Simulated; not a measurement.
**SrO2: straining the crystal, a shear that moves c along a**

An exercise on one series of results from a longer session: the logs are not shown, and one member is left open.

Method: DFT PBE, scalar-relativistic, plane waves, PAW.

2 further runs of the same task are left out: 2 set aside as unsound or not needed.

## The structure to begin with

It takes space group I4/mmm (No. 139, tetragonal). Conventional cell: a = 3.563 Å, b = 3.563 Å, c = 6.818 Å, α = 90.00°, β = 90.00°, γ = 90.00°. Around Sr (site symmetry 4/mmm) lie 10 O at 2.63 to 2.66 Å. O (site symmetry 4mm) is surrounded by 1 O at 1.50 Å.

Structure file:

```xyz
6
Lattice="3.5630 0.0000 0.0000 0.0000 3.5630 0.0000 0.0000 0.0000 6.8177" Properties=species:S:1:pos:R:3 pbc="T T T"
Sr    0.0000    0.0000    0.0000
Sr    1.7815    1.7815    3.4089
O     0.0000    0.0000    2.6576
O     1.7815    1.7815    0.7513
O     1.7815    1.7815    6.0665
O     0.0000    0.0000    4.1601
```

It goes back to an entry of the Materials Project, which need not be the stable form.

The unstrained cell comes from an earlier run at this level (6 atoms, E(σ→0) -9359.5596 eV, gap 2.99 eV over the zone).

The first run:

Contents of input.yaml:

```yaml
crystal:
  lattice:
    - [3.562982611, 0.0, 0.0]
    - [0.0, 3.562982611, 0.0]
    - [0.1363548004, 0.0, 6.8177400181]
  atoms:
    - { symbol: Sr, position: [0.0, 0.0, 0.0] }
    - { symbol: Sr, position: [0.5, 0.5, 0.5] }
    - { symbol: O, position: [0.0, 0.0, 0.3898079164] }
    - { symbol: O, position: [0.5, 0.5, 0.1101920836] }
    - { symbol: O, position: [0.5, 0.5, 0.8898079164] }
    - { symbol: O, position: [0.0, 0.0, 0.6101920836] }
basis:
  ecutwfc: 420
kpoints:
  mp_grid: { grid: [6, 6, 4] }
hamiltonian:
  xc: pbe
scf:
  occupations: { method: gaussian, width: 0.02 }
output:
  forces: true
  stress: true
  eigenvalues: true
relax:
  adjacent_minimum: "off"
  f_tol: 0.008
  max_steps: 40
```

Among the steps run: At +2.0 %; Seeking the band edges at +2.0 %; The cell strained by +4.0 %; Seeking the band edges at +4.0 %; At +6.0 %; Seeking the band edges at +6.0 %; The cell strained by +8.0 %; Band edges over the zone at +8.0 %; Strain +12.0 %; The gap over the whole zone at +12.0 %.

One of the session's tables, all rows but one given; the rest of the session is left out.

Lengths are those of the vectors of the cell that was run; stresses in GPa:

| strain (%) | ΔE (meV/atom) | c (Å) | gap (eV) |
| --- | --- | --- | --- |
| +0.0 | 0.0 | 6.818 | 2.99 |
| +2.0 | 0.1 | 6.819 | 2.92 |
| +4.0 | 1.3 | 6.823 | 2.88 |
| +6.0 | 3.7 | 6.830 | 2.85 |
| +8.0 | ? | ? | ? |
| +12.0 | 17.2 | 6.867 | 2.85 |

Estimate the missing values for strain (%) = +8.0.

Worked estimate for «ΔE (meV/atom)». A straight line through the neighbours (6.0, 3.7) and (12.0, 17.2) gives 3.7 + (17.2 − 3.7) × (8.0 − 6.0) / (12.0 − 6.0) = 8.2; a parabola fitted to 3 rows on both sides gives 7.1.

As computed: ΔE (meV/atom): 7.1; c (Å): 6.840; gap (eV): 2.86. In «ΔE (meV/atom)» the line misses by +1.1 and the parabola by 0.0.

ΔE is over the unstrained cell. Stress in GPa, positive in compression, on the Cartesian axes of the input. Gaps are Kohn-Sham gaps over the whole zone.

Caveats from the session: Warnings in the runs' records: stress scf threshold loose.

Timing: 13 timed runs behind this (inputs of 3 to 6 atoms) took 3.6 to 71 s of wall time each (median 24 s), on one thread (processor not recorded). For example: PBE single point (6 atoms), 3.6 s; PBE relaxation (5 runs, 6 atoms), 16 to 71 s each; PBE cell relaxation (3 atoms), 31 s. This isn't a like-for-like benchmark. The program was a development build.
